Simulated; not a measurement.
Equation of state of Zr2Cu from a dense series

```yaml
crystal:
  lattice:
    - [-1.61020, 1.61020, 5.59160]
    - [1.61020, -1.61020, 5.59160]
    - [1.61020, 1.61020, -5.59160]
  atoms:
    - { symbol: Zr, position: [0.34000, 0.34000, 0.00000] }
    - { symbol: Zr, position: [0.66000, 0.66000, 0.00000] }
    - { symbol: Cu, position: [0.00000, 0.00000, 0.00000] }
```

Atoms are numbered in the order listed.

The cell comes from COD entry 1524981, which wasn't checked; take it as a given geometry.

Spin polarisation is left out, and whether a magnetic state lies lower isn't shown here.

Method: DFT, LDA, all-electron LAPW, scalar-relativistic.

Sampling and basis: a Γ-centred 14×14×14 k mesh, Fermi–Dirac smearing of 0.05 eV, basis error target 1 meV/atom, no spin polarisation.

The cell is scaled evenly. Fractional coordinates are held (clamped ions).

| V (Å³/atom) | P (GPa) |
| --- | --- |
| 18.170 | 0.95 |
| 18.944 | -3.92 |
| 19.137 | -5.00 |
| 19.330 | -6.02 |
| 19.523 | -6.99 |
| 19.717 | -7.91 |
| 20.103 | -9.62 |
| 20.490 | -11.16 |

Problem. Fit a third-order Birch–Murnaghan curve to the pressures.

Solution. P = (3B0/2)(y^(7/2) − y^(5/2))[1 + (3/4)(B0′ − 4)(y − 1)] with y = (V0/V)^(2/3) fits within 0.01 GPa for V0 = 18.309 Å³/atom, B0 = 123.1 GPa and B0′ = 3.83.

Problem. Predict the pressure at the withheld volume, 18.557 Å³/atom.

Solution. There y = 0.9911, so the fit gives -1.61 GPa; the run gave -1.61 GPa.

Time and hardware: 9 timed runs behind this (inputs of 3 atoms) took 60 s to 3.6 min of wall time each (median 3.2 min), on one thread of AMD EPYC 9R45 (Zen 5) or Arm Neoverse V1. Launch command: `dft run input.yaml --threads 1 --pin off --max-ram 4096MiB --backend cpu --events-out ev --progress --plain --runs-dir out`. The hosts were shared, and the program was a development build.
